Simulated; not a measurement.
# Ba2N: energy and pressure over a range of volumes

The task here is to estimate one member of a computed series from the others.

Computed with an electronic-structure code (DFT LDA, scalar-relativistic, unless a step's input says otherwise).

## The starting structure

The structure is trigonal, space group R-3m (No. 166). The conventional cell has a = 3.991 Å, b = 3.991 Å, c = 22.079 Å, α = 90.00°, β = 90.00°, γ = 120.00°. Around Ba (site symmetry 3m) lie 3 N at 2.73 Å. Around N (site symmetry -3m) lie 6 Ba at 2.73 Å.

Coordinates:

```cif
data_structure
_symmetry_space_group_name_H-M 'P 1'
_symmetry_Int_Tables_number 1
_cell_length_a 7.7119
_cell_length_b 7.7119
_cell_length_c 7.7119
_cell_angle_alpha 29.991
_cell_angle_beta 29.991
_cell_angle_gamma 29.991
_cell_volume 101.51
loop_
_atom_site_label
_atom_site_type_symbol
_atom_site_fract_x
_atom_site_fract_y
_atom_site_fract_z
_atom_site_occupancy
Ba1 Ba 0.26690 0.26690 0.26690 1
Ba2 Ba 0.73310 0.73310 0.73310 1
N1 N 0.00000 0.00000 0.00000 1
```

Atoms are numbered in the order of the input: Ba1, Ba2, N3.

Set-up of the first run:

Contents of input.yaml:

```yaml
crystal:
  lattice:
    - [1.9546652345, 1.1285264994, 7.2094304967]
    - [-1.9546652345, 1.1285264994, 7.2094304967]
    - [0.0, -2.2570529986, 7.2094304967]
  atoms:
    - { symbol: Ba, position: [0.2669, 0.2669, 0.2669] }
    - { symbol: Ba, position: [0.7331, 0.7331, 0.7331] }
    - { symbol: "N", position: [0.0, 0.0, 0.0] }
kpoints:
  mp_grid: { grid: [9, 9, 9] }
  band_path:
    path:
      - [0.0, 0.0, 0.0]
      - [0.5, 0.5, 0.5]
      - [0.8169979118, 0.1830020882, 0.5]
      - [0.5, -0.1830020882, 0.1830020882]
      - [0.5, 0.0, 0.0]
      - [0.0, 0.0, 0.0]
      - [0.3415010441, -0.3415010441, 0.0]
      - [0.6584989559, 0.0, 0.3415010441]
      - [0.5, 0.0, 0.5]
    npoints: 5
scf:
  occupations: { method: fermi_dirac, width: 0.02 }
hamiltonian:
  xc: lda
  pseudopotentials: { kind: all_electron, lapw: { basis_error: 0.001 } }
output:
  forces: true
  stress: true
  eigenvalues: true
```

On the command line:

```bash
dft run input.yaml --threads 1 --pin off --max-ram 4096MiB --backend cpu --events-out ev --progress --plain --runs-dir out
```

Steps of the session up to this table: Volume × 0.94, LAPW; Volume × 0.94, PAW; Volume × 0.94, crystal datasets; Volume × 0.98, LAPW; Volume × 0.98, PAW; Volume × 0.98, crystal datasets; Volume × 1.01, LAPW; Volume × 1.01, PAW; Volume × 1.01, crystal datasets; Volume × 1.04, LAPW; Volume × 1.04, PAW; Volume × 1.04, crystal datasets.

One table of the session follows, with a row left open; its other results are not shown here.

```
          method  volume (Å³/atom)  pressure (GPa)  largest force (eV/Å)
            LAPW            31.806            0.08                 0.147
            LAPW            33.160           -1.29                 0.107
            LAPW            34.175           -2.21                 0.278
            LAPW            35.190           -3.02                 0.435
             PAW            31.806            0.07                 0.146
             PAW            33.160           -1.30                 0.108
             PAW            34.175               ?                     ?
             PAW            35.190           -3.03                 0.435
crystal datasets            31.806            0.08                 0.147
crystal datasets            33.160           -1.29                 0.107
crystal datasets            34.175           -2.21                 0.278
crystal datasets            35.190           -3.03                 0.435
```

**Question.** Estimate the row for PAW, 34.175.

As computed: pressure (GPa): -2.21; largest force (eV/Å): 0.279.

To keep in mind: Shape and positions are held, so a fully relaxed modulus can be lower. Warnings in the runs' records: gradients without spin orbit, crystal datasets made.

Timing: 12 timed runs behind this (inputs of 3 atoms) took 8.5 to 62 s of wall time each (median 22 s), on one thread of Arm Neoverse V2. The hosts were shared, so the times are rough. The program was a development build.
